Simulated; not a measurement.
Exact exchange in GeF4: computed gaps and pressures at one geometry

```cif
data_structure
_symmetry_space_group_name_H-M 'P 1'
_symmetry_Int_Tables_number 1
_cell_length_a 4.7501
_cell_length_b 4.7501
_cell_length_c 4.7501
_cell_angle_alpha 109.471
_cell_angle_beta 109.471
_cell_angle_gamma 109.471
_cell_volume 82.51
loop_
_atom_site_label
_atom_site_type_symbol
_atom_site_fract_x
_atom_site_fract_y
_atom_site_fract_z
_atom_site_occupancy
Ge1 Ge 0.00000 0.00000 0.00000 1
F1 F 0.36048 0.36048 0.36048 1
F2 F 0.63952 0.00000 0.00000 1
F3 F 0.00000 0.00000 0.63952 1
F4 F 0.00000 0.63952 0.00000 1
```

All runs: unnamed code, plane waves and PAW, scalar-relativistic (no spin–orbit coupling), 4×4×4 k-mesh, Gaussian smearing of 0.05 eV, no spin polarisation. Semilocal reference PBE: gap 5.39 eV, pressure 1.2 GPa. The hybrids carry no U.

(1) Order these functionals by the gap that they give, smallest first.
A. PBE0-type hybrid with an exact-exchange fraction taken as 1/ε∞
B. PBE0 + D4
C. PBE0-type hybrid with an exact-exchange fraction of 0.1
D. wPBEh

(2) What are the full results?

Results:

(1) C (6.65 eV), D (7.74 eV), B (8.58 eV), A (12.27 eV).

(2) 
| functional | gap | pressure (GPa) | cutoff (eV) | core-seconds |
| --- | --- | --- | --- | --- |
| PBE0-type hybrid with an exact-exchange fraction of 0.1 | 6.65 eV | -0.6 | 420 | 57 |
| wPBEh | 7.74 eV | -2.8 | 420 | 63 |
| PBE0 + D4 | 8.58 eV | -3.9 | 420 | 64 |
| PBE0-type hybrid with an exact-exchange fraction taken as 1/ε∞ | 12.27 eV | -7.3 | 420 | 100 |

In the PBE0 form the gap grows almost linearly with the exact-exchange fraction, by 1.30 eV for each tenth. wPBEh has the same quarter of exact exchange as PBE0 but screens its long-range part, and its gap is 0.84 eV narrower. The dielectric-dependent PBE0 form takes the fraction 0.530 = 1/ε∞, that is ε∞ = 1.9. On shared hosts the hybrid runs at the reference's cutoff took roughly 14 to 25 times the core time of the semilocal one on the same mesh, with some more bands.

Caveats: core times come from shared hosts and scatter; gaps are read on a coarse mesh; in at least one run the atoms feel forces of over 1 eV/Å; stress loosely converged.

Hardware for the timed runs behind this: 4 threads of Arm Neoverse N1. The machines were shared with other jobs. The program was a development build.
